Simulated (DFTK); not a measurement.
# BAs (F-43m) in DFTK: notebook, part 2 of 2

DFTK 0.8.2. Earlier steps stand in the parts before.

## 7. Single point, RPBE, 13.35 Å³/atom (volume scaled by 0.98)

run.jl

```julia
using DFTK
using PseudoPotentialData
using Unitful, UnitfulAtomic
using LinearAlgebra, Printf
include("save.jl")
disable_threading()

# lattice vectors are the columns
lattice = austrip(1u"Å") * [           0.0         2.3885         2.3885;
                   2.3885            0.0         2.3885;
                   2.3885         2.3885            0.0]
symbols   = [:As, :B]
positions = [[0.75, 0.75, 0.75],
             [0.0, 0.0, 0.0]]
pseudopotentials = Dict(:As => "As.upf", :B => "B.upf")
elements = Dict(s => ElementPsp(s, pseudopotentials; rcut=10.0) for s in unique(symbols))
atoms    = [elements[s] for s in symbols]

build_model(lattice, positions; symmetries=true) =
    model_DFT(lattice, atoms, positions;
              functionals=[:gga_x_rpbe, :gga_c_pbe],
              temperature=austrip(0.05u"eV"),
              smearing=Smearing.FermiDirac(),
              symmetries)
Ecut  = 35.0  # hartree
kgrid = [8, 8, 8]
tol   = 1e-6
to_GPa = ustrip(uconvert(u"GPa", 1u"hartree/bohr^3"))

results["points"] = []
for scale in [0.94, 0.96, 0.98, 1.0, 1.02, 1.04, 1.06]
    println("\n=== scale = ", scale)
    model = build_model(cbrt(scale) * lattice, positions)
    basis = PlaneWaveBasis(model; Ecut, kgrid)
    t0 = time()
    scfres = self_consistent_field(basis;
                                   tol,
                                   nbandsalg=AdaptiveBands(model; n_bands_converge=9))
    seconds = time() - t0
    @printf "SCF: %d iterations, %.1f s\n" scfres.n_iter seconds
    forces = compute_forces_cart(scfres)
    stress = compute_stresses_cart(scfres)
    @printf "V = %.5f Å^3  F = %.8f Ha  max force = %.5f eV/Å  p = %.4f GPa\n" ustrip(auconvert(u"Å^3", model.unit_cell_volume)) scfres.energies.total ustrip(auconvert(u"eV/Å", maximum(norm, forces))) (-tr(stress) / 3 * to_GPa)
    push!(results["points"], save_scf!(scfres; forces, stress, d=Dict{String,Any}("seconds" => seconds, "n_matvec" => get(scfres, :n_matvec, 0))))
end

# third-order Birch-Murnaghan fit in x = V^(-2/3)
V = [0.94, 0.96, 0.98, 1.0, 1.02, 1.04, 1.06] * abs(det(lattice))
E = [p["total"] for p in results["points"]]
x = V .^ (-2 / 3)
c = [x .^ 0 x x .^ 2 x .^ 3] \ E
Δ = c[3]^2 - 3c[2] * c[4]
if Δ > 0
    x0 = (-c[3] + sqrt(Δ)) / 3c[4]
    B0 = 4 / 9 * x0^(7 / 2) * (2c[3] + 6c[4] * x0)
    @printf "V0 = %.4f Å^3  B0 = %.2f GPa\n" ustrip(auconvert(u"Å^3", x0^(-3 / 2))) B0 * to_GPa
end
```

Command:

```
> julia --threads=1 run.jl  # one pass of the loop, scale = 0.98; save.jl only writes the numbers to a file and isn't shown; printed stress counts tension as positive
```

The run converged. Its results:

| Item | Value |
| --- | --- |
| Free energy | -249.7917 eV |
| Band gap on the k mesh | 1.26 eV, indirect (least direct gap 3.32 eV) |

Caveat: the cutoff is short for these potentials, so energies and forces aren't converged, fitted volumes are rough and the log's stress (off by 3 to 10 GPa or more in trials) isn't used; the potentials were made for another functional, which shifts forces and pressure.

## 8. Single point, RPBE, 13.63 Å³/atom

run.jl is that of step 7.

Command:

```
> julia --threads=1 run.jl  # one pass of the loop, scale = 1.0; save.jl only writes the numbers to a file and isn't shown; printed stress counts tension as positive
```

Results (log left out):

* Free energy: -249.8081 eV
* Band gap on the k mesh: 1.28 eV, indirect (least direct gap 3.29 eV)

Caveat: the cutoff is short for these potentials, so energies and forces aren't converged, fitted volumes are rough and the log's stress (off by 3 to 10 GPa or more in trials) isn't used; the potentials were made for another functional, which shifts forces and pressure.

## 9. Single point, RPBE, 13.90 Å³/atom (volume scaled by 1.02)

run.jl is that of step 8.

Potentials or basis: SG15 1.2 (PBE).

Command:

```
> julia --threads=1 run.jl  # one pass of the loop, scale = 1.02; save.jl only writes the numbers to a file and isn't shown; printed stress counts tension as positive
```

Hardware: 1 thread of Intel Xeon Platinum 8488C (Sapphire Rapids), shared host.

The run converged. Its results:

```yaml
Free_energy: -249.8149 eV
Band_gap_on_the_k_mesh: 1.30 eV, indirect (least direct gap 3.27 eV)
```

Caveat: the cutoff is short for these potentials, so energies and forces aren't converged, fitted volumes are rough and the log's stress (off by 3 to 10 GPa or more in trials) isn't used; the potentials were made for another functional, which shifts forces and pressure.

## 10. Single point, RPBE, 14.17 Å³/atom (volume scaled by 1.04)

run.jl is that of step 9.

Command:

```
> julia --threads=1 run.jl  # one pass of the loop, scale = 1.04; save.jl only writes the numbers to a file and isn't shown; printed stress counts tension as positive
```

Results (log left out):

* Free energy: -249.8131 eV
* Band gap on the k mesh: 1.32 eV, indirect (least direct gap 3.24 eV)

Caveat: the cutoff is short for these potentials, so energies and forces aren't converged, fitted volumes are rough and the log's stress (off by 3 to 10 GPa or more in trials) isn't used; the potentials were made for another functional, which shifts forces and pressure.

## 11. Single point, RPBE, 14.44 Å³/atom (volume scaled by 1.06)

run.jl is that of step 10.

Command:

```
> julia --threads=1 run.jl  # one pass of the loop, scale = 1.06; save.jl only writes the numbers to a file and isn't shown; printed stress counts tension as positive
```

Results (log left out):

| Quantity | Value |
| --- | --- |
| Free energy | -249.8035 eV |
| Band gap on the k mesh | 1.34 eV, indirect (least direct gap 3.22 eV) |

Caveat: the cutoff is short for these potentials, so energies and forces aren't converged, fitted volumes are rough and the log's stress (off by 3 to 10 GPa or more in trials) isn't used; the potentials were made for another functional, which shifts forces and pressure.

## 12. Equation of state, BLYP

Edit run.jl of step 11 so:

```diff
@@ -7,11 +7,8 @@
 
-# lattice vectors are the columns
-lattice = austrip(1u"Å") * [           0.0         2.3885         2.3885;
-                   2.3885            0.0         2.3885;
-                   2.3885         2.3885            0.0]
-symbols   = [:As, :B]
-positions = [[0.75, 0.75, 0.75],
-             [0.0, 0.0, 0.0]]
-pseudopotentials = Dict(:As => "As.upf", :B => "B.upf")
-elements = Dict(s => ElementPsp(s, pseudopotentials; rcut=10.0) for s in unique(symbols))
+lines     = readlines("POSCAR")
+lattice   = austrip(1u"Å") * parse(Float64, lines[2]) * hcat([parse.(Float64, split(l)) for l in lines[3:5]]...)
+symbols   = vcat([fill(Symbol(s), parse(Int, n)) for (s, n) in zip(split(lines[6]), split(lines[7]))]...)
+positions = [parse.(Float64, split(l)[1:3]) for l in lines[9:8+length(symbols)]]
+pseudopotentials = PseudoFamily("dojo.nc.sr.pbe.v0_5.standard.upf")
+elements = Dict(s => ElementPsp(s, pseudopotentials) for s in unique(symbols))
 atoms    = [elements[s] for s in symbols]
@@ -20,3 +17,3 @@
     model_DFT(lattice, atoms, positions;
-              functionals=[:gga_x_rpbe, :gga_c_pbe],
+              functionals=[:gga_x_b88, :gga_c_lyp],
               temperature=austrip(0.05u"eV"),
@@ -24,4 +21,4 @@
               symmetries)
-Ecut  = 35.0  # hartree
-kgrid = [8, 8, 8]
+Ecut  = 42.0  # hartree
+kgrid = [6, 6, 6]
 tol   = 1e-6
@@ -37,3 +34,3 @@
                                    tol,
-                                   nbandsalg=AdaptiveBands(model; n_bands_converge=9))
+                                   nbandsalg=AdaptiveBands(model; n_bands_converge=14))
     seconds = time() - t0
```

POSCAR

```
BAs
1.0
    0.0000000000      2.3885000000      2.3885000000
    2.3885000000      0.0000000000      2.3885000000
    2.3885000000      2.3885000000      0.0000000000
As B
1 1
Direct
    0.7500000000      0.7500000000      0.7500000000
    0.0000000000      0.0000000000      0.0000000000
```

Potentials or basis: dojo.nc.sr.pbe.v0_5.standard.upf (PBE).

Command:

```
> julia --threads=1 run.jl  # save.jl only writes the numbers to a file and isn't shown; printed stress counts tension as positive
```

The run converged. Its results:

```
Equilibrium volume : 14.49 Å³/atom (rough: see the caveat)
Bulk modulus       : 117 GPa (rough)
```

Energy against volume, from the lowest point:
```tsv
volume (Å³/atom)	energy (meV/atom)
12.809	88.07
13.081	59.71
13.354	37.53
13.626	20.98
13.899	9.51
14.171	2.67
14.444	0.00
```

Caveat: the k mesh is coarse (spacing up to 0.38 Å⁻¹), so the values aren't converged; the minimum lies near or beyond the end of the volumes run; the potentials were made for another functional, which shifts forces and pressure.

## 13. The runs side by side

| task | level | potentials or basis | k mesh | cutoff (eV) | valence electrons | SCF solver | mesh quality | gap on the mesh (eV) |
| --- | --- | --- | --- | --- | --- | --- | --- | --- |
| band structure | PBE | cp2k.nc.sr.pbe.v0_1.semicore.gth (PBE, GTH) | 10 × 10 × 10 | 762 | As 5, B 3 | - | not flagged | 1.17 |
| band structure | BJ06 | cp2k.nc.sr.pbe.v0_1.semicore.gth (PBE, GTH) | 9 × 9 × 9 | 980 | As 5, B 3 | ScfAndersonSolver | not flagged | 1.33 |
| equation of state | RPBE | SG15 1.2 (PBE) | 8 × 8 × 8 | 952 | As 5, B 3 | - | not flagged | - |
| equation of state | BLYP | dojo.nc.sr.pbe.v0_5.standard.upf (PBE) | 6 × 6 × 6 | 1143 | As 15, B 3 | - | coarse | - |

Alike in all rows: no spin polarisation; cell as given; smearing fermi-dirac 0.05 eV.

Caveats: some runs use coarse meshes; the potentials were made for another functional, which shifts forces and pressure (some runs); the program leaves the constant c of mgga_x_tb09 at 1, so the potential is Becke-Johnson's (BJ06) and not Tran and Blaha's, with levels but no total energy (some runs); the minimum lies near or beyond the end of the volumes run (some runs).

Absolute energies hang on the potentials; compare differences alone.
